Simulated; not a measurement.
## Cu on a W site in WS2

These are results of DFT PBE, scalar-relativistic, plane waves, PAW, not measurements. (420 eV cutoff, 2×2×2 k-mesh, Gaussian smearing of 0.01 eV, collinear spin)

Host crystal, relaxed:

```
W S
1.0
     3.18778    0.00000    0.00000
    -1.59389    2.76069    0.00000
     0.00000    0.00000   14.87128
W S
2 4
Direct
  0.33333 0.66667 0.25000
  0.66667 0.33333 0.75000
  0.33333 0.66667 0.64435
  0.66667 0.33333 0.14435
  0.33333 0.66667 0.85565
  0.66667 0.33333 0.35565
```

Supercell of 42 atoms, rows in host cell vectors: -2 1 0; -1 -3 0; 0 0 1. Atoms relax at the host's cell, keeping the symmetry that the supercell leaves at the site. The cell is small, so energies carry finite-size errors of tenths of an eV. The host's Kohn–Sham gap is 1.63 eV. Atoms are taken from and returned to the elements' standard states. Charged cells are corrected for image charges with the computed static dielectric tensor (mean 8.8) and aligned with the host's potential at far atoms (alignment terms reach 0.50 eV; the program doubts the alignment in some charges, where it is up to 0.50 eV). No band-filling term is added, and the Fermi level counts from the host's valence band top.

Spin-orbit coupling is left out, which matters for the bands and energies of heavy elements.

Defect: Cu on a W site set at (0.333, 0.667, 0.250) of the host cell. Before relaxation its nearest neighbours are 6 S at 2.42 Å.

```json
{"charge": "+1", "E_f at the valence band top (eV)": "5.34", "over the neutral state (eV)": "-0.32", "moment (μB)": "2.24", "largest move (Å)": "0.08", "atoms near the site": "6 S at 2.49 Å"}
{"charge": "0", "E_f at the valence band top (eV)": "5.66", "over the neutral state (eV)": "0.00", "moment (μB)": "1.50", "largest move (Å)": "0.10", "atoms near the site": "6 S at 2.51 Å"}
{"charge": "-1", "E_f at the valence band top (eV)": "6.45", "over the neutral state (eV)": "0.79", "moment (μB)": "0.50", "largest move (Å)": "0.10", "atoms near the site": "6 S at 2.51 Å"}
```

Among the charges computed the stable one is +1 at the valence band top, changing to 0 at 0.32 eV, changing to -1 at 0.79 eV. In charge +1, 0, -1 the cell has partly filled bands: a level of the defect may be part filled, the carrier may sit in the host's bands, or levels may cross between the k points, so transitions that involve it are doubtful. Without the alignment that the program doubts, the level (+1/0) would lie at -0.18 eV, outside the gap, so these runs don't decide whether the defect changes charge there. Fractional moments come from partly filled bands of the small cell.

Cost: 7 of the runs behind this took 3.5 s to 9.3 min of wall time each (median 25 s), on 1 to 10 threads of Arm Neoverse V1 or Intel Xeon Platinum 8259CL (Skylake/Cascade Lake), where recorded. Of these: PBE single point, 21 s on 4 threads; PBE relaxation (3 runs), 4 to 9.3 min each on 4 threads. Launch command of the longest: `dft run input.yaml --threads 4 --pin off --max-ram 6144MiB --backend cpu --events-out ev --progress --plain --runs-dir out`. This isn't a like-for-like benchmark. Some machines were shared with other jobs. The program was a development build.
